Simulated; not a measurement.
CeTe2: single point with PBE

Crystal: CeTe2.

```
Ce Te
1.0
     4.52000    0.00000    0.00000
     0.00000    4.52000    0.00000
     0.00000    0.00000    9.12000
Ce Te
2 4
Direct
  0.00000 0.50000 0.74000
  0.50000 0.00000 0.26000
  0.00000 0.50000 0.37500
  0.50000 0.00000 0.62500
  0.50000 0.50000 0.00000
  0.00000 0.00000 0.00000
```

```yaml
Program: an electronic-structure code
Task: single point
Functional: PBE
Potentials_or_basis: built-in PAW
Cutoff: "420 eV (not typed: the program's choice for these potentials)"
k_mesh: 6 × 6 × 3
Occupations: fermi-dirac, width 0.05 eV
Spin: no spin polarisation
```

| Property | Result |
| --- | --- |
| Pressure | -0.4 GPa |
| Largest force | 0.384 eV/Å |
| Band gap on the k mesh | none (metal or under the smearing width) |

Forces on the atoms (eV/Å):
```
Ce   0.000  0.000 -0.384
Ce   0.000  0.000  0.384
Te   0.000  0.000 -0.310
Te   0.000  0.000  0.310
Te   0.000  0.000  0.000
Te   0.000  0.000  0.000
```

Stress tensor (GPa, compression positive):
```
-0.08  0.00  0.00
 0.00 -0.08  0.00
 0.00  0.00 -1.06
```

Levels at points of the mesh, in eV from the Fermi level:
```
             k point  band 42  band 43  band 44  band 45  band 46  band 47
  (0.00, 0.00, 0.00)    -0.55    -0.20     0.08     0.08     0.12     0.13
 (0.00, -0.50, 0.00)    -2.27    -1.99    -1.99     0.11     0.11     0.18
(-0.50, -0.50, 0.00)    -1.81     0.11     0.11     0.14     0.14     0.17
```

Run time: 7.7 s on 2 threads of Arm Neoverse V1, on a shared host, peak memory 0.57 GiB.

Caveat: without U or exact exchange the f levels are misplaced, which can close gaps and shift moments and volumes. Spin polarisation is off, so any magnetic state and its effect on volume and gap are missing.
